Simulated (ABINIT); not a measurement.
**SiC (Moissanite 3C): band structure with LDA**

**Experimental background.**

From “Insight into the structural, elastic and electronic properties of a new orthorhombic 6O-SiC polytype”, 2020, pmc:7200658, for a bulk crystal of SiC: band gap 2.4 eV (indirect).

SiC (Moissanite 3C):

```
Si C
1.0
     0.00000    2.17900    2.17900
     2.17900    0.00000    2.17900
     2.17900    2.17900    0.00000
Si C
1 1
Cartesian
  0.0000 0.0000 0.0000
  3.2685 3.2685 3.2685
```

* Program: ABINIT 10.8.3 (patched build)
* Task: band structure
* Functional: LDA
* Potentials or basis: PseudoDojo NC SR LDA v0.4.1 standard
* Cutoff: 1116 eV
* k mesh: 10 × 10 × 10
* Occupations: fermi-dirac, width 0.05 eV
* Spin: no spin polarisation

```json
{
 "Pressure": "-4.9 GPa",
 "Band gap on the k mesh": "1.33 eV, indirect (least direct gap 4.53 eV)",
 "Band gap along the path": "1.33 eV, indirect (least direct gap 4.53 eV)",
 "Valence electrons inside the program's atomic spheres": "Si 1.93; C 4.20"
}
```

Levels at the corners of the path, in eV from the valence-band top:
| point | band 2 | band 3 | band 4 | band 5 | band 6 | band 7 |
| --- | --- | --- | --- | --- | --- | --- |
| Γ | 0.00 | 0.00 | 0.00 | 6.29 | 7.20 | 7.20 |
| X | -7.82 | -3.20 | -3.20 | 1.33 | 4.20 | 13.82 |
| W | -7.04 | -5.02 | -4.71 | 5.15 | 9.34 | 9.38 |
| K | -7.29 | -5.57 | -2.61 | 3.05 | 7.66 | 11.71 |
| Γ | 0.00 | 0.00 | 0.00 | 6.29 | 7.20 | 7.20 |
| L | -8.56 | -1.06 | -1.06 | 5.39 | 7.15 | 7.15 |
| U | -7.29 | -5.57 | -2.61 | 3.05 | 7.66 | 11.71 |
| W | -7.04 | -5.02 | -4.71 | 5.15 | 9.34 | 9.38 |
| L | -8.56 | -1.06 | -1.06 | 5.39 | 7.15 | 7.15 |
| K | -7.29 | -5.57 | -2.61 | 3.05 | 7.66 | 11.71 |

Run time: 72 s on 1 thread of Arm Neoverse V1 (shared host), peak memory 0.11 GiB.

Measured gap of SiC: 2.4 eV (indirect; quoted in “Insight into the structural, elastic and electronic properties of a new orthorhombic 6O-SiC polytype”, 2020, pmc:7200658). This calculation gives 1.33 eV (-1.07 eV). The value is that of LDA, without temperature or zero-point motion. Semilocal functionals fall short of measured gaps as a rule.
